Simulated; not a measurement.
Relaxed bulk InSe:

```
CELL_PARAMETERS angstrom
5.94661 -2.06926 0.01756
5.94661 2.06926 0.01756
-1.60811 0.00000 4.19917
ATOMIC_POSITIONS crystal
In 0.88486 0.88486 0.01934
In 0.11514 0.11514 0.98066
Se 0.65294 0.65294 0.63354
Se 0.34706 0.34706 0.36646
```

Miller indices refer to the conventional cell of C2/m (No. 12), a = 11.893 Å, b = 4.139 Å, c = 4.497 Å, α = 90.00°, β = 110.79°, γ = 90.00°. The bulk's gap is 0.52 eV.

The (110) slab of 12 planes, 10.7 Å thick with 15 Å of vacuum as cut; outer planes In (top) and Se (bottom).

The calculation used DFT PBE+D3(BJ), scalar-relativistic, plane waves, PAW. Cutoff 420 eV; k points 8×6×1 on the computed 12-atom cell (Γ-centred); Gaussian smearing, width 0.05 eV; no spin polarisation. The cell repeats along c with a dipole correction in the vacuum.

The slab's middle planes relax by over 3 % too, so it holds no bulk-like region.

Results for the relaxed slab:

| Property | Result |
| --- | --- |
| Surface energy (mean of both faces) | 0.87 J/m² |
| Gap of the slab on the mesh | 0.54 eV |
| Dipole of the slab along +c, per cell | 0.12 e·Å |

Relaxation lowers the energy by 0.565 J/m² a face; the largest move is 0.896 Å.

```csv
plane (bottom to top),atoms,"spacing to next, bulk (Å)",relaxed (Å),change (%)
1,Se,1.186,1.221,+3.0
2,Se,0.900,0.477,-47.0
3,In,0.893,1.403,+57.1
4,In,0.900,0.612,-32.0
5,Se,1.186,1.360,+14.7
6,Se,0.900,0.713,-20.7
7,In,0.893,1.156,+29.4
8,In,0.900,0.729,-18.9
9,Se,1.186,1.452,+22.4
10,Se,0.900,0.413,-54.1
11,In,0.893,1.565,+75.3
12,In,,,
```

Spin polarisation was left out, and a magnetic state may lie lower. Gaps are read on the k points sampled, so a band crossing between them can be missed.

The reference crystal is a form of InSe, which isn't its usual structure.

Wall times, where recorded: PBE+D3(BJ) single point (12 atoms), 3.1 min on one thread of Intel Xeon Platinum 8488C (Sapphire Rapids); PBE+D3(BJ) cell relaxation (4 atoms), 5.2 min on one thread of Intel Xeon at 2.5 GHz (Skylake/Cascade Lake); PBE+D3(BJ) relaxation (12 atoms), 37 min on one thread of Intel Xeon Platinum 8488C (Sapphire Rapids). Each time covers all that its run computed. The hosts were shared, so the times are rough. The program was a development build.
